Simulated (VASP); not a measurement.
MoSe2, 6 atoms in the cell. The cell holds a slab with vacuum, 6 atoms: a = 3.321 Å, b = 3.321 Å, c = 22.894 Å, α = 90.00°, β = 90.00°, γ = 120.00°. 

* Program: VASP 6.6.1
* Task: optical spectrum
* Functional: PBEsol
* Potentials or basis: VASP PAW PBE potentials, release 64 (Mo_sv, Se)
* Cutoff: 520 eV
* k mesh: 9 × 9 × 2
* Occupations: gaussian, width 0.02 eV
* Spin: no spin polarisation
* Further INCAR settings: ALGO = Normal; EDIFF = 1e-06; NBANDS = 50

Potentials or basis: VASP PAW PBE potentials, release 64 (Mo_sv, Se).

Run with:

```sh
$ cat potpaw_PBE.64/Mo_sv/POTCAR potpaw_PBE.64/Se/POTCAR > POTCAR
$ mpirun -np 1 vasp_std > vasp.out
```

Hardware: 1 thread of Intel(R) Xeon(R) Platinum 8488C (Sapphire Rapids), with other jobs on the host.

Estimate the wall time of this run.

Wall time 6 min on 1 thread of Intel(R) Xeon(R) Platinum 8488C (Sapphire Rapids), on a shared host, peak memory 0.68 GiB. Counts: scf iterations 21, k points 24.
